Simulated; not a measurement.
## Calculated 41K NMR of the central transition for KMg3AlSi3H2O12

Cell: a Materials Project structure (computed, not necessarily an observed phase), atoms as given.

```
CELL_PARAMETERS angstrom
5.36147 0.00000 0.00000
2.68014 4.64614 0.00000
1.00170 1.73023 10.38861
ATOMIC_POSITIONS crystal
K 0.99901 0.99529 0.97864
Mg 0.33698 0.82768 0.50627
Mg 0.66610 0.16023 0.50526
Mg 0.99780 0.50418 0.50568
Al 0.66583 0.73457 0.76830
Si 0.33356 0.39890 0.77262
Si 0.33168 0.26749 0.23460
Si 0.66453 0.59963 0.23483
H 0.99938 0.09773 0.69091
H 0.01200 0.90288 0.30505
O 0.66456 0.79635 0.59981
O 0.33506 0.45696 0.61232
O 0.33134 0.21301 0.38955
O 0.66437 0.53953 0.38977
O 0.01265 0.46743 0.82746
O 0.99794 0.46692 0.17572
O 0.56475 0.05812 0.82851
O 0.42115 0.61037 0.82834
O 0.48683 0.95540 0.17607
O 0.50893 0.44538 0.17438
O 0.00005 0.13288 0.59792
O 0.00548 0.86906 0.39799
```

Sites (sets of like atoms) are named by element and the number of their first atom in this list.

All values are calculated (DFT, PBE, plane waves and PAW, scalar-relativistic, 420 eV cutoff, Γ-centred 5×5×3 k-points, Fermi–Dirac smearing 0.02 eV), not measured.

41K has I = 3/2 and Q = 73.40 mb (Pyykkö 2018); at 28.2 T its Larmor frequency is ν₀ = 30.8 MHz. Only the quadrupole interaction is simulated: positions count from each site's isotropic chemical shift, and J coupling is left out, as are shift anisotropy and dipolar coupling, which fast spinning averages.

Simulated pattern of one K site (fast magic-angle spinning, Gaussian broadening 0.4 kHz):

offset (kHz), height and a bar:
```
   -8.536          0 
   -8.267          2 #
   -7.997          6 ##
   -7.728          8 ##
   -7.459          8 ##
   -7.190          8 ##
   -6.921          9 ###
   -6.652          9 ###
   -6.383          9 ###
   -6.114         10 ###
   -5.845         17 #####
   -5.575         36 ###########
   -5.306         49 ###############
   -5.037         63 ###################
   -4.768         86 ##########################
   -4.499         84 #########################
   -4.230         69 #####################
   -3.961         62 ###################
   -3.692         59 ##################
   -3.422         58 #################
   -3.153         59 ##################
   -2.884         60 ##################
   -2.615         64 ###################
   -2.346         71 #####################
   -2.077         85 ##########################
   -1.808        100 ##############################
   -1.539         87 ##########################
   -1.270         70 #####################
   -1.000         60 ##################
   -0.731         38 ###########
   -0.462          9 ###
   -0.193          0
```

Q: Which |C_Q| and η does the pattern imply?

A: The pattern spans 7.51 kHz before broadening and its centre of gravity is at -3.30 kHz, which fixes P_Q; the places of the horns and steps fix η. That gives P_Q = 2.02 MHz, |C_Q| = 2.00 MHz and η = 0.25. The sign of C_Q can't be read from the pattern.

At K V_zz stands upright on the plane through its three neighbours (within 11°).

The run took 48 s of wall time (48 s of CPU time) and 1 GiB at its peak, on 1 thread of AMD EPYC 9R45 (Zen 5) (x86_64; 90 cores open to the job, memory cap 2.5 GiB, no GPU), a shared host with a load of 0.5 a core.
